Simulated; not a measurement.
# InP films: biaxial stress and wafer bow

Plane-wave DFT, PBE, scalar-relativistic PAW potentials, cutoff 420 eV, no spin-orbit coupling; no spin polarisation. InP in space group P6_3mc, a structure that wasn't matched to a measured phase, strained equally along a and b of the conventional cell, with c and the atoms relaxed within the symmetry (a film with c along the normal). Stress is the in-plane mean, tension positive.

| strain (%) | stress (GPa) | E − E(0) (meV/atom) |
| --- | --- | --- |
| -4.5 | ? | 47.3 |
| -3.0 | -4.30 | 20.6 |
| -1.5 | -2.07 | 5.1 |
| +0.0 | -0.01 | 0.0 |
| +1.5 | 1.83 | 4.6 |
| +3.0 | 3.48 | 18.0 |
| +4.5 | 4.91 | 39.3 |

Question: Fit the stress, get the biaxial modulus and predict the missing row.

Answer: A parabola through the given rows is σ = -0.01 + 1.296 ε -0.0448 ε² GPa (ε in %), so M = dσ/dε = 130 GPa at zero. It predicts -6.75 GPa at -4.5 %; the run gave -6.71 GPa. The miss is 0.04 GPa, so the fit holds even one step beyond its range. The negative square term means that the film is stiffer in compression than in tension. The energies check it: E/V = Mε² at small strain, and a cubic fit with V = 26.45 Å³/atom gives M = 129 GPa, in agreement.

Question: How much does a 100 nm film at +0.5 % strain bow a 300 mm Si(001) wafer 775 μm thick?

Answer: The fit, without its small constant, gives σ = 0.64 GPa. Stoney's formula, κ = 6σt_f/(M_s t_s²) with M_s = 180.5 GPa for Si(001) (literature), gives |κ| = 3.54×10⁻³ m⁻¹ and a bow κr²/2 = 39.8 μm at r = 150 mm, with the film side concave (tension pulls the edges up). This assumes a single-crystal or fully textured, unrelaxed film at 0 K.

Cost: about 8.3 core-minutes for the runs cited, on Intel Xeon Platinum 8259CL (Skylake/Cascade Lake) (shared hosts).

This wurtzite form isn't the usual stable structure of the compound.